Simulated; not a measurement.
Si3N4 with Hf replacing Si: gradients before and after relaxing the atoms

Start: a supercell of Si3N4 (space group P6_3) built from a structure deposited in the COD, with all atoms left at the host's positions.

```
Hf Si N
1.0
     7.59500    0.00000    0.00000
    -3.79750    6.57746    0.00000
     0.00000    0.00000    8.70690
Hf Si N
1 17 24
Cartesian
  5.1760 1.1471 0.7256
  5.1760 1.1471 3.6279
  5.1760 1.1471 6.5302
  1.5946 5.0561 2.1767
  1.5946 5.0561 5.0790
  1.5946 5.0561 7.9813
  4.0136 3.9090 0.7256
  4.0136 3.9090 3.6279
  4.0136 3.9090 6.5302
  -1.3785 5.4304 2.1767
  -1.3785 5.4304 5.0790
  -1.3785 5.4304 7.9813
  2.2029 1.5214 0.7256
  2.2029 1.5214 3.6279
  2.2029 1.5214 6.5302
  -0.2161 2.6685 2.1767
  -0.2161 2.6685 5.0790
  -0.2161 2.6685 7.9813
  -1.0257 2.1673 0.7691
  -1.0257 2.1673 3.6714
  -1.0257 2.1673 6.5737
  5.2052 0.1954 2.2203
  5.2052 0.1954 5.1226
  5.2052 0.1954 8.0249
  2.4334 4.6055 0.7691
  2.4334 4.6055 3.6714
  2.4334 4.6055 6.5737
  4.8232 4.4102 2.2203
  4.8232 4.4102 5.1226
  4.8232 4.4102 8.0249
  -1.4077 6.3821 0.7691
  -1.4077 6.3821 3.6714
  -1.4077 6.3821 6.5737
  1.3641 1.9719 2.2203
  1.3641 1.9719 5.1226
  1.3641 1.9719 8.0249
  0.0000 4.3850 0.6803
  0.0000 4.3850 3.5826
  0.0000 4.3850 6.4849
  3.7975 2.1925 2.1314
  3.7975 2.1925 5.0337
  3.7975 2.1925 7.9360
```

Sites (sets of like atoms) are named by element and the number of their first atom in this list.

Method: Kohn–Sham DFT, PBE, plane waves and PAW, scalar-relativistic, 420 eV cutoff, Γ-centred 3×3×2 k-points, Fermi–Dirac smearing 0.01 eV.

The largest force at the start is 15 eV/Å. Relaxing the ions at fixed cell moves them by 1.223 Å at most (atom 40, N) and 0.497 Å rms.

```csv
site,atom,moved (Å),first shell before,first shell after,V_zz before (10²¹ V/m²),η before
Hf,1,0.289,3 N at 1.70–1.77 Å,4 N at 1.96–1.99 Å,42.8,0.97
Si9,9,0.227,3 N at 1.70–1.77 Å,4 N at 1.72–1.75 Å,5.84,0.43
Si10,10,0.236,3 N at 1.70–1.77 Å,4 N at 1.72–1.76 Å,5.83,0.41
Si12,12,0.214,3 N at 1.70–1.77 Å,4 N at 1.72–1.76 Å,5.80,0.44
Si13,13,0.242,3 N at 1.70–1.77 Å,4 N at 1.69–1.77 Å,5.66,0.43
Si17,17,0.220,3 N at 1.70–1.77 Å,4 N at 1.72–1.73 Å,5.83,0.43
N19,19,0.192,"2 Si at 1.70–1.77 Å, 1 Hf at 1.73 Å","2 Si at 1.70 Å, 1 Hf at 1.99 Å",4.75,0.59
N24,24,0.160,"1 Hf at 1.70 Å, 2 Si at 1.73–1.77 Å","2 Si at 1.66–1.68 Å, 1 Hf at 1.96 Å",3.65,0.35
N33,33,0.166,3 Si at 1.70–1.77 Å,3 Si at 1.73 Å,-4.70,0.34
N35,35,0.176,3 Si at 1.70–1.77 Å,3 Si at 1.73 Å,-4.73,0.33
N37,37,1.202,6 Si at 2.23–2.29 Å,3 Si at 1.71–1.72 Å,4.71,0.19
N38,38,1.171,6 Si at 2.23–2.29 Å,3 Si at 1.71–1.72 Å,4.64,0.00
N39,39,1.187,6 Si at 2.23–2.29 Å,3 Si at 1.72–1.73 Å,4.64,0.02
N40,40,1.223,"1 Hf at 2.23 Å, 5 Si at 2.23–2.29 Å","2 Si at 1.68–1.69 Å, 1 Hf at 1.99 Å",4.82,0.62
N41,41,1.190,6 Si at 2.23–2.29 Å,3 Si at 1.72–1.74 Å,4.67,0.11
N42,42,1.184,"5 Si at 2.23–2.29 Å, 1 Hf at 2.29 Å",3 Si at 1.72–1.74 Å,4.47,0.34
```

Question: How do the gradients change?

Answer: 

```json
{"site": "Hf", "atom": "1", "V_zz after": "16.08", "η after": "0.97", "change of V_zz": "–"}
{"site": "Si9", "atom": "9", "V_zz after": "0.78", "η after": "1.00", "change of V_zz": "–"}
{"site": "Si10", "atom": "10", "V_zz after": "-1.28", "η after": "0.78", "change of V_zz": "-7.11"}
{"site": "Si12", "atom": "12", "V_zz after": "-1.28", "η after": "0.78", "change of V_zz": "-7.08"}
{"site": "Si13", "atom": "13", "V_zz after": "2.50", "η after": "0.14", "change of V_zz": "–"}
{"site": "Si17", "atom": "17", "V_zz after": "0.94", "η after": "0.61", "change of V_zz": "–"}
{"site": "N19", "atom": "19", "V_zz after": "3.34", "η after": "0.36", "change of V_zz": "-1.41"}
{"site": "N24", "atom": "24", "V_zz after": "2.97", "η after": "0.24", "change of V_zz": "-0.68"}
{"site": "N33", "atom": "33", "V_zz after": "-5.10", "η after": "0.08", "change of V_zz": "-0.40"}
{"site": "N35", "atom": "35", "V_zz after": "-5.01", "η after": "0.00", "change of V_zz": "-0.28"}
{"site": "N37", "atom": "37", "V_zz after": "-4.64", "η after": "0.24", "change of V_zz": "-9.35"}
{"site": "N38", "atom": "38", "V_zz after": "-4.64", "η after": "0.24", "change of V_zz": "-9.28"}
{"site": "N39", "atom": "39", "V_zz after": "-4.76", "η after": "0.03", "change of V_zz": "-9.40"}
{"site": "N40", "atom": "40", "V_zz after": "3.51", "η after": "0.22", "change of V_zz": "–"}
{"site": "N41", "atom": "41", "V_zz after": "-4.24", "η after": "0.17", "change of V_zz": "-8.91"}
{"site": "N42", "atom": "42", "V_zz after": "-4.24", "η after": "0.17", "change of V_zz": "-8.71"}
```

The largest change of V_zz along a kept axis is on N39, from 4.64 to -4.76. The whole tensor moves most on Hf, by 43.11 along its most changed direction. In per cent, |V_zz| changes by -30 to +8 on N (all sites that start above 0.5, bar those whose gradient vanishes or changes sign or whose main axis turns by over 40°). Where |V_zz| stays above 0.1 and the axes keep their order, η moves most on Si10, from 0.41 to 0.78. On Si12, N19, N41, N42, N24, Si4, N23, N22 (not all in the table) V_xx and V_yy change places (or their axes turn by over 50°), so the two values of η hide a larger change. V_zz changes sign on Si10 (axis turned by 23°), Si12 (axis turned by 33°), N37 (same axis), N41 (same axis), N39 (same axis), N38 (same axis), N42 (axis turned by 13°), Si4 (axis turned by 38°) and 1 more site (not all in the table). On Hf, Si9, Si17, Si13, N40, Si6, Si5, Si16 and 7 more sites (not all in the table) the largest principal value lies along another axis in the second run, so the two V_zz can't be compared directly. The table leaves out 26 of the 42 sites, with |V_zz| up to 6.06; their tensors move by 6.53 at most along any direction. The statements above cover all sites. The host's own positions weren't relaxed first, so part of the change far from the defect can be the host's relaxation.

The defect repeats with the cell of 42 atoms, so it feels its images: sites between two images don't show the values beside a lone defect, and zeros or small values of η there can come from the images' arrangement. N and Si carry a gradient in the pure host already, so the values there aren't the defect's effect alone. Without spin–orbit coupling the gradients at and beside Hf can be off by some per cent, at some sites by more.
Before: Forces reach 2.5 eV/Å even beyond 5.5 Å from the defect, so the host's positions may themselves be off equilibrium. The cell keeps the host's lattice, where the PBE pressure is 7 GPa. The neighbours have not yet relaxed around the defect (largest force 15 eV/Å), so the values at and beside it are those of a strained start, not of the defect in a real crystal.
After: The cell keeps the host's lattice, where the PBE pressure is 13 GPa.

Of two timed runs behind this (inputs of 42 atoms), the shorter took 4.1 min of wall time and the longer 24 min, on one thread of AMD EPYC 7R43 (Zen 3). Launch command: `dft run input.yaml --threads 1 --pin off --max-ram 3072MiB --backend cpu --events-out ev --progress --plain --runs-dir out`. The machines were shared with other jobs. The program was a development build.
